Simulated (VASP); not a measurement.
# AlP (F-43m) in VASP: further runs

Aim: see how the results for AlP move with the level of theory and the settings. Levels: revPBE, BLYP, PBE. Tasks: single point, relaxation of cell and atoms.

Everything below comes from runs of VASP 6.6.1. Logs are shortened: lines on timing, memory, paths and dates and some standing lists are left out, and cuts for length are marked.

**Experimental background.**

From a printed reference work, data compilation, for a bulk crystal of AlP at 4.2 K: band gap 2.505 eV (indirect).

The results are compared with them further down.

### 1 The cell of the first run

Symmetry: F-43m, No. 216, cubic system. The conventional cell has a = 5.534 Å, b = 5.534 Å, c = 5.534 Å, α = 90.00°, β = 90.00°, γ = 90.00°. P (site symmetry -43m) has 4 Al at 2.40 Å within 3.2 Å. Within 3.2 Å of Al (site symmetry -43m) lie 4 P at 2.40 Å.

### 2 Single point, revPBE

File INCAR:

```
PREC = Accurate
ENCUT = 500
EDIFF = 1E-6
ISMEAR = -1
SIGMA = 0.05
LREAL = F
LASPH = T
NELM = 120
ALGO = Normal
ISIF = 2
LWAVE = F
LCHARG = T
GGA = RE
LELF = T
LVHAR = T
NBANDS = 11
GGA_COMPAT = F
```

File KPOINTS:

```
regular mesh
0
Gamma
  8 8 8
```

File POSCAR:

```
AlP
1.0
    0.0000000000      2.7668896452      2.7668896452
    2.7668896452      0.0000000000      2.7668896452
    2.7668896452      2.7668896452      0.0000000000
P Al
1 1
Direct
    0.7500000000      0.7500000000      0.7500000000
    0.0000000000      0.0000000000      0.0000000000
```

Potentials or basis: VASP PAW PBE potentials, release 64 (P, Al).

Run with:

```console
$ cat potpaw_PBE.64/P/POTCAR potpaw_PBE.64/Al/POTCAR > POTCAR
$ mpirun -np 1 vasp_std > vasp.out
```

OUTCAR:

```text
PREC = Accurate
   ENCUT = 500
   EDIFF = 1E-6
   ISMEAR = -1
   LREAL = F
   LASPH = T
   NELM = 120
   ISIF = 2
   GGA = RE

 ion  position               nearest neighbor table
   1  0.750  0.750  0.750-   2 2.40   2 2.40   2 2.40   2 2.40
   2  0.000  0.000  0.000-   1 2.40   1 2.40   1 2.40   1 2.40

  LATTYP: Found a face centered cubic cell.
 ALAT       =     5.5337792904

  Lattice vectors:

 A1 = (   0.0000000000,   2.7668896452,   2.7668896452)
 A2 = (   2.7668896452,   0.0000000000,   2.7668896452)
 A3 = (   2.7668896452,   2.7668896452,   0.0000000000)

Analysis of symmetry for initial positions (statically):
=====================================================================
 Subroutine PRICEL returns:
 Original cell was already a primitive cell.

 Routine SETGRP: Setting up the symmetry group for a
 face centered cubic supercell.

 Subroutine GETGRP returns: Found 24 space group operations
 (whereof 24 operations were pure point group operations)
 out of a pool of 48 trial point group operations.

The static configuration has the point symmetry T_d .

Analysis of symmetry for dynamics (positions and initial velocities):
=====================================================================
 Subroutine PRICEL returns:
 Original cell was already a primitive cell.

 Routine SETGRP: Setting up the symmetry group for a
 face centered cubic supercell.

 Subroutine GETGRP returns: Found 24 space group operations
 (whereof 24 operations were pure point group operations)
 out of a pool of 48 trial point group operations.

The dynamic configuration has the point symmetry T_d .

 Subroutine INISYM returns: Found 24 space group operations
 (whereof 24 operations are pure point group operations),
 and found     1 'primitive' translations

----------------------------------------------------------------------------------------

                                     Primitive cell

  volume of cell :      42.3648

  direct lattice vectors                    reciprocal lattice vectors
     0.000000000  2.766889645  2.766889645    -0.180708327  0.180708327  0.180708327
     2.766889645  0.000000000  2.766889645     0.180708327 -0.180708327  0.180708327
     2.766889645  2.766889645  0.000000000     0.180708327  0.180708327 -0.180708327

  length of vectors
     3.912972862  3.912972862  3.912972862     0.312996004  0.312996004  0.312996004

  position of ions in fractional coordinates (direct lattice)
     0.750000000  0.750000000  0.750000000
     0.000000000  0.000000000  0.000000000

  ion indices of the primitive-cell ions
   primitive index   ion index
                 1           1
                 2           2

----------------------------------------------------------------------------------------

 KPOINTS: regular mesh

Automatic generation of k-mesh.
 Grid dimensions read from file:
 generate k-points for:    8    8    8

 Generating k-lattice:

  Cartesian coordinates                     Fractional coordinates (reciprocal lattice)
    -0.022588541  0.022588541  0.022588541     0.125000000  0.000000000  0.000000000
     0.022588541 -0.022588541  0.022588541     0.000000000  0.125000000  0.000000000
     0.022588541  0.022588541 -0.022588541     0.000000000  0.000000000  0.125000000

  Length of vectors
     0.039124501  0.039124501  0.039124501

  Shift w.r.t. Gamma in fractional coordinates (k-lattice)
     0.000000000  0.000000000  0.000000000

 Subroutine IBZKPT returns following result:
 ===========================================

 Found     29 irreducible k-points:

 Following reciprocal coordinates:
            Coordinates               Weight
  0.000000  0.000000  0.000000      1.000000
  0.125000  0.000000  0.000000      8.000000
  0.250000  0.000000  0.000000      8.000000
  0.375000  0.000000  0.000000      8.000000
  0.500000  0.000000  0.000000      4.000000
  0.125000  0.125000  0.000000      6.000000
[... 16 lines left out ...]
  0.500000  0.250000  0.125000     48.000000
 -0.375000  0.250000  0.125000     24.000000
 [... further k-points ...]
   k-points           NKPTS =     29   k-points in BZ     NKDIM =     29   number of bands    NBANDS=     11
   number of dos      NEDOS =    301   number of ions     NIONS =      2
   total plane-waves  NPLWV =  27000
   dimension x,y,z NGX =    30 NGY =   30 NGZ =   30
   dimension x,y,z NGXF=    60 NGYF=   60 NGZF=   60
   ions per type =               1   1
   NGX,Y,Z   is equivalent  to a cutoff of  12.75, 12.75, 12.75 a.u.
   NGXF,Y,Z  is equivalent  to a cutoff of  25.49, 25.49, 25.49 a.u.
 SYSTEM =  unknown system
   PREC   = accura    normal or accurate (medium, high low for compatibility)
   ISTART =      0    job   : 0-new  1-cont  2-samecut
   ICHARG =      2    charge: 1-file 2-atom 10-const
   ISPIN  =      1    spin polarized calculation?
   LNONCOLLINEAR =      F non collinear calculations
   LSORBIT =      F    spin-orbit coupling
   LASPH  =      T    aspherical Exc in radial PAW
   ENCUT  =  500.0 eV  36.75 Ry    6.06 a.u.   7.13  7.13  7.13*2*pi/ulx,y,z
   NELM   =    120;   NELMIN=  2; NELMDL= -5     # of ELM steps
   EDIFF  = 0.1E-05   stopping-criterion for ELM
   LREAL  =      F    real-space projection
   EDIFFG = 0.1E-04   stopping-criterion for IOM
   NSW    =      0    number of steps for IOM
   IBRION =     -1    ionic relax: 0-MD 1-quasi-New 2-CG
   NFREE  =      0    steps in history (QN), initial steepest desc. (CG)
   ISIF   =      2    stress and relaxation
   ISYM   =      2    0-nonsym 1-usesym 2-fastsym
   POTIM  = 0.5000    time-step for ionic-motion
   TEBEG  =    0.0;   TEEND  =   0.0 temperature during run
   PSTRESS=    0.0 pullay stress
   NELECT =       8.0000    total number of electrons
   NUPDOWN=      -1.0000    fix difference up-down
   EMIN   =  10.00;   EMAX   =-10.00  energy-range for DOS
   EFERMI =   0.00;   METHOD = LEGACY
   ISMEAR =    -1;   SIGMA  =   0.05  broadening in eV -4-tet -1-fermi 0-gaus
   EFERMI_NEDOS =   21; number of points for ismear=-14 and -15
   IALGO  =     38    algorithm
   IMIX   =      4    mixing-type and parameters
     AMIX     =   0.40;   BMIX     =  1.00
     AMIX_MAG =   1.60;   BMIX_MAG =  1.00
  volume/ion in A,a.u.               =      21.18       142.95
  Fermi-wavevector in a.u.,A,eV,Ry     =   0.939225  1.774878 12.002293  0.882144
  Thomas-Fermi vector in A             =   2.066516
   LORBIT       =      0    0 simple, 1 ext, 2 COOP (PROOUT), +10 PAW based schemes
   GGA     = RE    functional components
   LHFCALC =     F    Hartree Fock is set to
   AEXX    =    0.0000 exact exchange contribution
   IVDW    =     0    specifies the selected vdW correction
   LEPSILON=     F    determine dielectric tensor
   LRPA    =     F    only Hartree local field effects (RPA)
 non-spin polarized calculation
  energy-cutoff  :      500.00
  volume of cell :       42.36
 maximum number of plane-waves:      1090
 NGX is ok and might be reduce to    30
   NGX = 15   NGY = 15   NGZ = 15

 number of electron       8.0000000 magnetization

 Free energy of the ion-electron system (eV)
  ---------------------------------------------------
  ext. energy  EPLUGINS =         0.00000000
  ---------------------------------------------------
  free energy    TOTEN  =        -9.91077094 eV

  energy without entropy =       -9.91077094  energy(sigma->0) =       -9.91077094

 E-fermi :   5.1441     XC(G=0):  -8.9632

 val. band max:        4.2749884149   @ k =   0.0000   0.0000   0.0000
 cond. band min:       5.9908302672   @ k =   0.5000   0.5000   0.0000
 fundamental gap:      1.7158418523
 Fermi energy:         5.1441009987

 k-point     1 :       0.0000    0.0000    0.0000
  band No.  band energies     occupation
      1      -6.9840      2.00000
      2       4.2750      2.00000
      3       4.2750      2.00000
      4       4.2750      2.00000
      5       7.3459      0.00000
      6       8.8053      0.00000
      7       8.8053      0.00000
      8       8.8053      0.00000
      9      13.0402      0.00000
     10      13.0402      0.00000
     11      14.4642      0.00000

 k-point     2 :       0.1250    0.0000    0.0000
  band No.  band energies     occupation
      1      -6.8199      2.00000
      2       3.0793      2.00000
      3       4.1332      2.00000
      4       4.1332      2.00000
      5       7.8256      0.00000
      6       9.0777      0.00000
      7       9.0777      0.00000
      8       9.2610      0.00000
      9      12.5813      0.00000
     10      12.5813      0.00000
     11      15.1009      0.00000

 k-point     3 :       0.2500    0.0000    0.0000
  band No.  band energies     occupation
      1      -6.3600      2.00000
      2       1.1963      2.00000
      3       3.8496      2.00000
      4       3.8496      2.00000
      5       7.5107      0.00000
      6       9.3886      0.00000
      7       9.3886      0.00000
      8      11.0291      0.00000
      9      12.5569      0.00000
     10      12.5569      0.00000
     11      14.6099      0.00000

 k-point     4 :       0.3750    0.0000    0.0000
  band No.  band energies     occupation
      1      -5.7489      2.00000
      2      -0.3739      2.00000
      3       3.6213      2.00000
      4       3.6213      2.00000
      5       7.1483      0.00000
      6       9.2339      0.00000
      7       9.2339      0.00000
      8      12.3613      0.00000
      9      13.8877      0.00000
     10      13.8877      0.00000
     11      14.7698      0.00000
[... 239 lines left out ...]
 k-point    22 :       0.3750    0.2500    0.1250
  band No.  band energies     occupation
      1      -5.9719      2.00000
      2       0.8603      2.00000
      3       2.4736      2.00000
      4       3.4004      2.00000
      5       8.1364      0.00000
      6       9.0047      0.00000
      7       9.7191      0.00000
      8      10.9834      0.00000
      9      12.5064      0.00000
     10      14.8954      0.00000
     11      16.9722      0.00000

 k-point    23 :       0.5000    0.2500    0.1250
  band No.  band energies     occupation
      1      -5.4147      2.00000
      2      -0.1945      2.00000
      3       1.9267      2.00000
      4       3.0390      2.00000
      5       8.2276      0.00000
      6       9.0423      0.00000
      7      10.2482      0.00000
      8      11.2945      0.00000
      9      13.6093      0.00000
     10      15.4388      0.00000
     11      16.9263      0.00000

 k-point    24 :      -0.3750    0.2500    0.1250
  band No.  band energies     occupation
      1      -5.1149      2.00000
      2      -0.7167      2.00000
      3       1.7923      2.00000
      4       2.8625      2.00000
      5       8.2186      0.00000
      6       8.8024      0.00000
      7      11.0592      0.00000
      8      11.8889      0.00000
      9      13.1363      0.00000
     10      15.6048      0.00000
     11      16.7626      0.00000

 [... further k-points ...]

------------------------ aborting loop because EDIFF is reached ----------------------------------------

  FORCE on cell =-STRESS in cart. coord.  units (eV):
  Direction    XX          YY          ZZ          XY          YZ          ZX
  --------------------------------------------------------------------------------------
  -------------------------------------------------------------------------------------
  Total       -0.0408721     -0.0408721     -0.0408721      0.0000000      0.0000000      0.0000000
  in kB       -1.5457240     -1.5457240     -1.5457240      0.0000000      0.0000000      0.0000000
  external PRESSURE =      -1.5457240 kB  Pullay stress =       0.0000000 kB

 VOLUME and BASIS-vectors are now :
 -----------------------------------------------------------------------------
  energy-cutoff  :      500.00
  volume of cell :       42.36
      direct lattice vectors                 reciprocal lattice vectors
     0.000000000  2.766889645  2.766889645    -0.180708327  0.180708327  0.180708327
     2.766889645  0.000000000  2.766889645     0.180708327 -0.180708327  0.180708327
     2.766889645  2.766889645  0.000000000     0.180708327  0.180708327 -0.180708327

 POSITION                                       TOTAL-FORCE (eV/Angst)
 -----------------------------------------------------------------------------------
      4.15033      4.15033      4.15033        -0.000000      0.000000     -0.000000
      0.00000      0.00000      0.00000         0.000000     -0.000000      0.000000
 -----------------------------------------------------------------------------------
    total drift:                               -0.000000     -0.000000      0.000000

  FREE ENERGIE OF THE ION-ELECTRON SYSTEM (eV)
  ---------------------------------------------------
  free  energy   TOTEN  =        -9.9107709425 eV

  energy  without entropy=       -9.9107709415  energy(sigma->0) =       -9.91077094
```

It took 8 s on 1 thread of AMD EPYC 9R45 (Zen 5), shared host; peak memory 0.13 GiB.

What came out:

* Free energy: -9.9108 eV
* Pressure: -0.2 GPa
* Band gap on the k mesh: 1.72 eV, indirect (least direct gap 3.07 eV)

Caveat: the PAW data sets were made with another functional, which shifts forces and pressure a little.

(Part 1 of 2 ends here.)
